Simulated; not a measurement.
Input and command of a calculation (plane waves; scalar-relativistic PAW potentials unless the input names others):

```yaml
crystal:
  lattice:
    - [2.976407822, 0.0, 0.0]
    - [0.0, 4.2092763091, 0.0]
    - [0.0, 2.1046381545, 2.0960345411]
  atoms:
    - { symbol: Ti, position: [0.0, 0.0, 0.0] }
    - { symbol: Ni, position: [0.5, 0.5, 0.0] }
basis:
  ecutwfc: 420
kpoints:
  mp_grid: { grid: [12, 8, 16] }
hamiltonian:
  xc: pbesol
scf:
  occupations: { method: fixed }
  max_iter: 100
output:
  forces: true
  eigenvalues: true
  stress: true
relax:
  adjacent_minimum: "off"
  f_tol: 0.01
  max_steps: 50
  cell: { fix: [a, b, gamma], stress_tol: 0.1 }
```

```bash
dft run input.yaml --threads 4 --pin off --max-ram 10240MiB --backend cpu --events-out ev --progress --plain --runs-dir out
```

Abridged log:
```
Basis set: ecut = 420 eV, 485 PW (Γ), exchange–correlation on 40×60×40 points (8 copies of the dense FFT grid, shifted against one another)
Bands: 19, of which v1, the nominal top of the filled ones, is band 15 counted from 1 (14 counted from 0)
Symmetry: 8 space group operations
k-points: 287 of 1536
SCF iter   1: F=—  HF=-8279.281855 eV  |F-HF|=—  |Δ(HF+E_count)|=         —  Δρ=3.97e-2  dr2=3.24e-1  ethr=1.77e-3  ⟨swp⟩=3.2  Hψ=18520  notcnv=0  defer=510
SCF iter   2: F=—  HF=-8279.968238 eV  |F-HF|=—  |Δ(HF+E_count)|=   6.86e-1  Δρ=1.87e-1  dr2=7.66e0  ethr=1.08e-3  ⟨swp⟩=2.1  Hψ=12910  notcnv=0  defer=149  recentre
SCF iter   3: F=—  HF=-8279.261517 eV  |F-HF|=—  |Δ(HF+E_count)|=   7.07e-1  Δρ=4.74e-3  dr2=3.01e-3  ethr=1.08e-3  ⟨swp⟩=2.4  Hψ=11008  notcnv=0  defer=229
SCF iter   4: F=—  HF=-8279.266141 eV  |F-HF|=—  |Δ(HF+E_count)|=   4.62e-3  Δρ=1.63e-2  dr2=7.23e-2  ethr=1.00e-5  ⟨swp⟩=2.4  Hψ=11259  notcnv=0  defer=561
SCF iter   5: F=—  HF=-8279.261986 eV  |F-HF|=—  |Δ(HF+E_count)|=   4.15e-3  Δρ=7.47e-3  dr2=1.39e-2  ethr=1.00e-5  ⟨swp⟩=2.0  Hψ=8049  notcnv=0  defer=557
SCF iter   6: F=—  HF=-8279.261175 eV  |F-HF|=—  |Δ(HF+E_count)|=   8.12e-4  Δρ=1.77e-3  dr2=4.90e-4  ethr=1.00e-5  ⟨swp⟩=2.0  Hψ=6883  notcnv=0  defer=570
SCF iter   7: F=—  HF=-8279.261104 eV  |F-HF|=—  |Δ(HF+E_count)|=   7.08e-5  Δρ=1.29e-3  dr2=2.84e-4  ethr=1.63e-6  ⟨swp⟩=1.0  Hψ=5455  notcnv=0  defer=9
SCF iter   8: F=—  HF=-8279.261135 eV  |F-HF|=—  |Δ(HF+E_count)|=   3.14e-5  Δρ=2.11e-3  dr2=9.59e-4  ethr=9.46e-7  ⟨swp⟩=1.8  Hψ=5912  notcnv=0  defer=6  recentre
   ...
SCF iter  93: F=—  HF=-8279.261086 eV  |F-HF|=—  |Δ(HF+E_count)|=   2.70e-6  Δρ=5.26e-4  dr2=7.33e-5  ethr=8.98e-8  ⟨swp⟩=1.0  Hψ=5453  notcnv=0
SCF iter  94: F=—  HF=-8279.261088 eV  |F-HF|=—  |Δ(HF+E_count)|=   2.26e-6  Δρ=5.23e-4  dr2=8.35e-5  ethr=8.98e-8  ⟨swp⟩=1.2  Hψ=5502  notcnv=0
SCF iter  95: F=—  HF=-8279.261085 eV  |F-HF|=—  |Δ(HF+E_count)|=   3.42e-6  Δρ=4.94e-4  dr2=7.27e-5  ethr=8.98e-8  ⟨swp⟩=1.0  Hψ=5453  notcnv=0
SCF iter  96: F=—  HF=-8279.261083 eV  |F-HF|=—  |Δ(HF+E_count)|=   1.51e-6  Δρ=4.25e-4  dr2=3.20e-5  ethr=8.98e-8  ⟨swp⟩=1.0  Hψ=5453  notcnv=0
SCF iter  97: F=—  HF=-8279.261085 eV  |F-HF|=—  |Δ(HF+E_count)|=   1.41e-6  Δρ=5.13e-4  dr2=6.85e-5  ethr=8.98e-8  ⟨swp⟩=1.0  Hψ=5453  notcnv=0
SCF iter  98: F=—  HF=-8279.261084 eV  |F-HF|=—  |Δ(HF+E_count)|=   6.97e-7  Δρ=4.87e-4  dr2=6.21e-5  ethr=8.98e-8  ⟨swp⟩=2.0  Hψ=15498  notcnv=0
SCF iter  99: F=—  HF=-8279.261085 eV  |F-HF|=—  |Δ(HF+E_count)|=   1.43e-6  Δρ=5.27e-4  dr2=8.09e-5  ethr=8.98e-8  ⟨swp⟩=2.0  Hψ=15445  notcnv=0
SCF iter 100: F=—  HF=-8279.261083 eV  |F-HF|=—  |Δ(HF+E_count)|=   2.09e-6  Δρ=4.46e-4  dr2=3.61e-5  ethr=8.98e-8  ⟨swp⟩=1.0  Hψ=12253  notcnv=0
Error: did not converge after 100 iterations: dr2 = 3.61e-5 (threshold 1.00e-7), under the density mixer `msr1`, which `scf.mixing.algorithm: auto` chose by the deck's other keys (type `scf.mixing.algorithm: msr1` to keep it); at k-index 149, counted from 0 in this SCF's own list of k-points, the highest band that the last eigensolve's fill by count filled, 16.360140 eV, and the lowest that it left empty, 16.360206 eV, lay 6.609e-5 eV apart, the closest at any k-point: where those lie closer than the levels still move from one iteration to the next, and no symmetry of the run holds them equal, ...
```

Task: What is wrong with this input?

Result: The fault is fixed occupations on a metal: they fill the same number of bands at every k-point, while the true filling differs from point to point (scf.occupations: {"method": "gaussian", "width": 0.1} → {"method": "fixed"}, the first being the value of the sound run). Setting it back cures it. The run stopped without converging. A reference run from the same start on usual settings converged, and the end of its own relaxation has pressure -0.39 GPa, largest force 0.000 eV/Å, no gap on the mesh.

The run took 22 s on 4 threads of Intel(R) Xeon(R) Platinum 8175M CPU @ 2.50GHz (Skylake/Cascade Lake), on a shared host, peak memory 0.47 GiB.